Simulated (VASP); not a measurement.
## BaO: band structure with PBEsol

BaO:

```xyz
4
Lattice="3.7826 0.0000 0.0000 -1.8913 3.2758 0.0000 0.0000 0.0000 6.5831" Properties=species:S:1:pos:R:3 pbc="T T T"
Ba    0.0000    2.1839    1.6458
Ba    1.8913    1.0919    4.9373
O     0.0000    0.0000    3.2915
O     0.0000    0.0000    0.0000
```

The cell comes from a database or a generator and needn't be the stable form of this composition.

```json
{
 "Program": "VASP 6.6.1",
 "Task": "band structure",
 "Functional": "PBEsol",
 "Potentials or basis": "VASP PAW PBE potentials, release 64 (Ba_sv, O)",
 "Cutoff": "520 eV",
 "k mesh": "9 × 9 × 4",
 "Occupations": "gaussian, width 0.02 eV",
 "Spin": "no spin polarisation",
 "Further INCAR settings": "ALGO = Normal; EDIFF = 1e-07; NBANDS = 24"
}
```

The band gap on the k mesh is 2.34 eV, indirect (least direct gap 2.40 eV) and the band gap along the path is 2.29 eV, indirect (least direct gap 2.35 eV).

Levels at the corners of the path, in eV from the valence-band top:
```tsv
point	band 13	band 14	band 15	band 16	band 17	band 18	band 19	band 20
Γ	-1.06	-0.92	-0.92	0.00	3.15	3.92	4.06	5.14
M	-1.21	-0.70	-0.27	-0.05	2.29	4.84	5.02	7.09
M	-1.21	-0.70	-0.27	-0.05	2.29	4.84	5.02	7.09
K	-0.93	-0.85	-0.85	-0.75	4.07	4.07	6.07	6.82
K	-0.93	-0.85	-0.85	-0.75	4.07	4.07	6.07	6.82
Γ	-1.06	-0.92	-0.92	0.00	3.15	3.92	4.06	5.14
Γ	-1.06	-0.92	-0.92	0.00	3.15	3.92	4.06	5.14
A	-1.03	-1.03	-1.03	-1.03	4.06	4.06	5.58	5.58
A	-1.03	-1.03	-1.03	-1.03	4.06	4.06	5.58	5.58
L	-1.16	-1.16	-0.90	-0.90	3.71	3.71	5.47	5.47
L	-1.16	-1.16	-0.90	-0.90	3.71	3.71	5.47	5.47
H	-0.92	-0.92	-0.08	-0.08	4.61	4.61	5.50	5.50
H	-0.92	-0.92	-0.08	-0.08	4.61	4.61	5.50	5.50
A	-1.03	-1.03	-1.03	-1.03	4.06	4.06	5.58	5.58
L	-1.16	-1.16	-0.90	-0.90	3.71	3.71	5.47	5.47
M	-1.21	-0.70	-0.27	-0.05	2.29	4.84	5.02	7.09
K	-0.93	-0.85	-0.85	-0.75	4.07	4.07	6.07	6.82
H	-0.92	-0.92	-0.08	-0.08	4.61	4.61	5.50	5.50
```

Wall time 2.9 min on 1 thread of Intel(R) Xeon(R) Platinum 8259CL CPU @ 2.50GHz (Skylake/Cascade Lake) (shared host), peak memory 0.28 GiB.

Caveat: the log is that of the step along the path at fixed density, whose energy, stress, charges and moments have no meaning; spin-orbit coupling is left out, which moves the levels of the heavy elements.
